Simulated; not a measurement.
SrFe2As2:

```
CELL_PARAMETERS angstrom
0.00000 2.78915 6.14825
2.75875 0.00000 6.14825
2.75875 2.78915 0.00000
ATOMIC_POSITIONS crystal
Sr 0.00000 0.00000 0.00000
As 0.63880 0.63880 0.36120
As 0.36120 0.36120 0.63880
Fe 0.25000 0.25000 0.25000
Fe 0.75000 0.75000 0.75000
```

Base run:

| Property | Result |
| --- | --- |
| Program | unnamed code |
| Functional | LDA |
| Potentials or basis | built-in PAW |
| Cutoff | 420 eV |
| Density cutoff | 1680 eV |
| k mesh | 5 × 5 × 5 |
| Occupations | fermi-dirac, width 0.05 eV |
| Spin | non-collinear spin, ferromagnetic start, spin-orbit coupling |
| Starting moments | [[0.0, 0.0, 0.0], [0.0, 0.0, 0.0], [0.0, 0.0, 0.0], [1.732, 1.732, 1.732], [1.732, 1.732, 1.732]] μB |

Its results: band gap on the k mesh none (metal or under the smearing width); pressure -12.2 GPa; net moment 0.87 μB per cell; largest force 1.775 eV/Å.

Task: The run is repeated on the same cell with these changes: functional from LDA to PBEsol. What comes out?

Result: Band gap on the k mesh none (metal or under the smearing width); pressure -8.9 GPa; net moment 1.29 μB per cell; largest force 1.364 eV/Å.

PBEsol binds less tightly than LDA, so the same cell stands under more pressure.

Caveats: the PAW data sets come from PBE, with cores solved anew for the run's functional, which leaves a small shift of forces and pressure; forces of over 1 eV/Å show positions far from the minimum, so gaps and moduli don't describe the material at rest; only a ferromagnetic start was run, and an antiferromagnetic order may lie lower in energy (some runs).

Not every run made on this cell is shown here.

Wall times with 5 atoms in the input: PBEsol band structure with spin-orbit coupling, 5 min on 2 threads of Intel Xeon Platinum 8488C (Sapphire Rapids); LDA band structure with spin-orbit coupling, 8 min on 2 threads of Intel Xeon 6975P-C (Granite Rapids). Launch command: `dft run input.yaml --threads 2 --pin off --max-ram 5632MiB --backend cpu --events-out ev --progress --plain --runs-dir out`. Each time covers all that its run computed. The hosts were shared with other jobs. The program was a development build.
